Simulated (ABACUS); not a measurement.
**MnO under changes of volume**

One of the cells (10.999 Å³/atom); the others are scaled copies at fixed shape and fractional positions:

```
CELL_PARAMETERS angstrom
0.00000 2.22391 2.22391
2.22391 0.00000 2.22391
2.22391 2.22391 0.00000
ATOMIC_POSITIONS crystal
Mn 0.00000 0.00000 0.00000
O 0.50000 0.50000 0.50000
```

The cell is a database's computed one.

```yaml
Program: ABACUS 3.10.1
Functional: PBEsol
Potentials_or_basis: PseudoDojo NC SR 0.4.1 PBEsol standard
Cutoff: 1320 eV
Density_cutoff: 5279 eV
Basis: plane waves
k_mesh: 10 × 10 × 10
Occupations: fermi-dirac, width 0.05 eV
Spin: collinear spin, ferromagnetic start
Starting_moments: "[4.0, 0.0] μB"
```

```csv
volume (Å³/atom),energy over the lowest point (meV/atom),pressure (GPa),moment (μB per cell)
10.339,0.00,-0.9,4.61
10.559,2.67,-2.8,4.69
10.779,6.99,-4.4,4.77
10.999,14.18,-6.8,4.80
11.219,25.16,-9.1,4.82
11.439,38.79,-10.8,4.86
11.659,?,?,?
```

Problem. What does the run at 11.659 Å³/atom give?

Solution. Energy over the lowest point 54.29 meV/atom; pressure -12.2 GPa; moment 4.91 μB per cell.

Worked out: A Birch-Murnaghan fit of order 3 (a polynomial in V^(-2/3)) to the other rows has no minimum within the range. It gives 56.63 meV/atom at 11.659 Å³/atom, against the run's 54.29, and -dE/dV = -14.3 GPa, against -12.2. A parabola through the other rows of the moment, of slope -0.0331 μB per Å³/atom there, extrapolates to 4.85 μB, against the run's 4.91.

Energies are extrapolated to zero smearing.

Caveats: a cell with one magnetic atom can't hold antiferromagnetic order, which such compounds often take.

Time and hardware: 7 timed runs behind this (PBEsol equation of state; inputs of 2 atoms) took 31 to 33 s of wall time each (median 31 s), on 4 MPI ranks of Intel Xeon Platinum 8259CL (Skylake/Cascade Lake). Launch command: `OMP_NUM_THREADS=1 mpirun -np 4 abacus > log`. The hosts were shared with other jobs.
